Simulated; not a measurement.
Crystal: Sn2Ir.

```
Ir Sn
1.0
     0.00000    3.16900    3.16900
     3.16900    0.00000    3.16900
     3.16900    3.16900    0.00000
Ir Sn
1 2
Cartesian
  0.0000 0.0000 0.0000
  4.7535 4.7535 4.7535
  1.5845 1.5845 1.5845
```

Program: an electronic-structure code. Alike in all runs: task single point; potentials or basis built-in PAW; no spin polarisation; cell as given; k mesh 4 × 4 × 4; smearing fermi-dirac 0.05 eV; the mesh is coarse, so values aren't converged.

Q: Order these runs on this cell by their pressure, lowest first.
A. level HF; cutoff (eV) 420
B. level r2SCAN0; cutoff (eV) 500
C. level r2SCANh; cutoff (eV) 500
D. level r2SCAN50; cutoff (eV) 500

A: D (-6.7 GPa), B (-3.2 GPa), C (-1.0 GPa), A (1.2 GPa).

Caveats: all runs use coarse meshes; the PAW data sets come from PBE, with cores solved anew for the run's functional, which leaves a small shift of forces and pressure; the thresholds are loose for stress.

Run times: 4 timed runs behind this (inputs of 3 atoms) took 22 to 52 s of wall time each, on 2 threads of Arm Neoverse V1 or Intel Xeon Platinum 8259CL (Skylake/Cascade Lake). The hosts were shared, so the times are rough. The program was a development build.
